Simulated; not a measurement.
MoW:

```
CELL_PARAMETERS angstrom
1.57928 -2.23430 0.00000
1.57928 2.23430 0.00000
0.00000 0.00000 4.48659
ATOMIC_POSITIONS crystal
W 0.50000 0.50000 0.50000
Mo 0.00000 0.00000 0.00000
```

The cell comes from a database or a generator and needn't be the stable form of this composition.

```yaml
Program: an electronic-structure code
Task: single point
Functional: PBEsol
Potentials_or_basis: built-in PAW
Cutoff: "420 eV (not typed: the program's choice for these potentials)"
k_mesh: 10 × 10 × 6
Occupations: fermi-dirac, width 0.05 eV
Spin: no spin polarisation
```

On this cell: pressure -5.7 GPa; largest force under 0.003 eV/Å; band gap on the k mesh none (metal or under the smearing width).

The same run follows on a disturbed copy (atoms moved at random, drawn with an rms of 0.05 Å):

```xyz
2
Lattice="1.5793 -2.2343 0.0000 1.5793 2.2343 0.0000 0.0000 0.0000 4.4866" Properties=species:S:1:pos:R:3 pbc="T T T"
W     1.6183    0.0212    2.2719
Mo    0.0167   -0.0082    0.0512
```

Q: What does the disturbed cell give?

A: The energy (extrapolated to zero smearing) moves by +3.8 meV/atom; pressure -5.6 GPa; largest force 0.383 eV/Å; band gap on the k mesh none (metal or under the smearing width).

Forces on the atoms (eV/Å):
```
W   -0.100 -0.194  0.314
Mo   0.100  0.194 -0.314
```

Stress tensor (GPa, compression positive):
```
-4.64  0.00 -0.04
 0.00 -5.65 -0.09
-0.04 -0.09 -6.41
```

Caveats: the PAW data sets come from PBE, with cores solved anew for the run's functional, which leaves a small shift of forces and pressure.

Of two timed runs behind this (PBEsol single point; inputs of 2 atoms), the shorter took 3.2 s of wall time and the longer 9.7 s, on one thread of Intel Xeon at 2.3 GHz. Launch command: `dft run input.yaml --threads 1 --pin off --max-ram 3584MiB --backend cpu --events-out ev --progress --plain --runs-dir out`. The hosts were shared, and the program was a development build.
